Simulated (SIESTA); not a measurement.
**RbH under changes of volume**

One of the cells (27.503 Å³/atom); the others are scaled copies at fixed shape and fractional positions:

```xyz
2
Lattice="0.0000 3.0185 3.0185 3.0185 0.0000 3.0185 3.0185 3.0185 0.0000" Properties=species:S:1:pos:R:3 pbc="T T T"
Rb    0.0000    0.0000    0.0000
H     3.0185    3.0185    3.0185
```

```yaml
Program: SIESTA 5.4.2
Functional: LDA
Potentials_or_basis: PseudoDojo 0.4 standard (LDA files)
Basis: DZP (energy shift 0.003 Ry; two zetas on semicore shells; d shell added on Rb)
Grid_cutoff: 500 Ry
Energy_shift: 0.003 Ry
k_mesh: 8 × 8 × 8
Occupations: fermi-dirac, width 0.05 eV
Spin: no spin polarisation
```

```csv
volume (Å³/atom),energy over the lowest point (meV/atom),pressure (GPa),gap on the mesh (eV)
25.852,0.00,-0.8,2.50
26.402,3.31,-1.1,2.51
26.953,7.34,-1.3,2.53
27.503,11.95,-1.4,2.54
28.053,17.08,-1.6,2.55
28.603,22.68,-1.7,2.56
29.153,?,?,?
```

What does the run at 29.153 Å³/atom give?

Energy over the lowest point 28.69 meV/atom; pressure -1.8 GPa; gap on the mesh 2.57 eV.

Worked out: A Birch-Murnaghan fit of order 3 (a polynomial in V^(-2/3)) to the other rows has no minimum within the range. It gives 28.66 meV/atom at 29.153 Å³/atom, against the run's 28.69, and -dE/dV = -1.8 GPa, against -1.8. A straight line through the other rows of the gap, of slope 0.608 eV per unit of ln V (its deformation potential), extrapolates to 2.57 eV, against the run's 2.57.

Energies are extrapolated to zero smearing.

Caveats: the basis of atomic orbitals isn't converged, which shifts pressures, moduli and gaps.

A mesh can miss the band edges. Spin-orbit coupling on Rb is left out.

Time and hardware: 7 timed runs behind this (LDA single point; inputs of 2 atoms) needed 11 to 12 s of wall time each (median 12 s), on one thread of Arm Neoverse V2. Launch command of the longest: `siesta RbH.fdf > RbH.out 2>&1`. The hosts were shared, so the times are rough.
